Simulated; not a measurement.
Sr4Tl2CO9 (Imm2) from a database of computed structures, relaxed with r2SCAN. The symmetry is Imm2 (No. 44, orthorhombic); a = 5.047 Å, b = 18.715 Å, c = 5.022 Å in the conventional setting, 14.82 Å³ an atom. Sr has 7 O at 2.55–2.64 Å; Sr has 8 O at 2.52–2.86 Å; Tl has 6 O at 2.09–2.52 Å; C has 3 O at 1.28–1.29 Å; O has 1 Tl at 2.09 Å and 4 Sr at 2.55–2.60 Å; O has 4 Tl at 2.51–2.52 Å and 2 Sr at 2.60–2.62 Å; O has 1 Tl at 2.11 Å and 4 Sr at 2.55–2.56 Å; O has 1 C at 1.29 Å and 4 Sr at 2.64–2.86 Å (further sites aren't listed).

```
Sr Tl C O
1.0
    -2.52368    9.35769    2.51097
     2.52368   -9.35769    2.51097
     2.52368    9.35769   -2.51097
Sr Tl C O
4 2 1 9
Cartesian
  2.5237 2.0719 0.1066
  0.0000 2.0658 2.6704
  0.0000 7.2858 2.6176
  2.5237 7.2919 0.1594
  0.0000 4.7256 0.1157
  0.0000 13.9897 0.1157
  0.0000 0.0000 -0.0553
  0.0000 2.6374 0.1380
  0.0000 16.0780 0.1380
  2.5237 4.6761 0.1118
  0.0000 4.6816 2.6227
  0.0000 11.8757 0.1059
  0.0000 6.8396 0.1059
  -1.4161 9.3577 1.7970
  1.4161 9.3577 1.7970
  0.0000 0.0000 1.2290
```

The questions ask for values computed with a PAW code on this geometry. (Simulation; no magnetic order is allowed.)

Given (8×8×8 mesh): PBE gives an indirect gap of 1.46 eV, from R to Γ; the least direct gap is 2.25 eV at Γ.

**Question.** How does the gap change from PBE to PBE+SOC (8×8×8)?

**Answer.** With PBE+SOC the valence top lies at R and the conduction bottom at Γ, 1.45 eV higher; the smallest vertical gap, at Γ, is 2.25 eV. The gap differs by -0.01 eV from PBE's.

**Question.** How does the gap change from PBE to r2SCAN (8×8×8)?

**Answer.** r2SCAN gives an indirect gap of 1.75 eV, from R to Γ; the least direct gap is 2.64 eV at Γ. The gap differs by +0.29 eV from PBE's.

**Question.** How does the gap change from PBE to HSE06 (4×4×4)?

**Answer.** The HSE06 gap is indirect, 2.51 eV (R to Γ), below the direct gap of 3.58 eV at Γ. The gap differs by +1.05 eV from PBE's.

**Question.** How does the gap change from PBE to PBE0 (4×4×4)?

**Answer.** The PBE0 gap is indirect, 3.22 eV (R to Γ), below the direct gap of 4.30 eV at Γ. The gap differs by +1.76 eV from PBE's.

**Question.** What do these levels agree on?

**Answer.** r2SCAN covers 28 % of the step from PBE to HSE06. For gaps to 0.1 eV, spin-orbit coupling (up to 0.01 eV here) can be left out. All these functionals give a gap of the same kind, indirect.

Only the levels marked +SOC include spin-orbit coupling.

Run times: 7 timed runs behind this (inputs of 16 atoms) took 26 s to 7.1 min of wall time each (median 2.2 min), on one NVIDIA H100 GPU, with 2 threads of AMD EPYC 7R13 (Zen 3). Of these: r2SCAN single point, 26 s; PBE band structure, 58 s; PBE0 single point, 2.2 min; r2SCAN relaxation, 2.6 min; HSE06 single point, 2.7 min; PBE relaxation, 7.1 min. The times give a sense of scale, and aren't a controlled comparison. The hosts were shared, so the times are rough. The program was a development build.
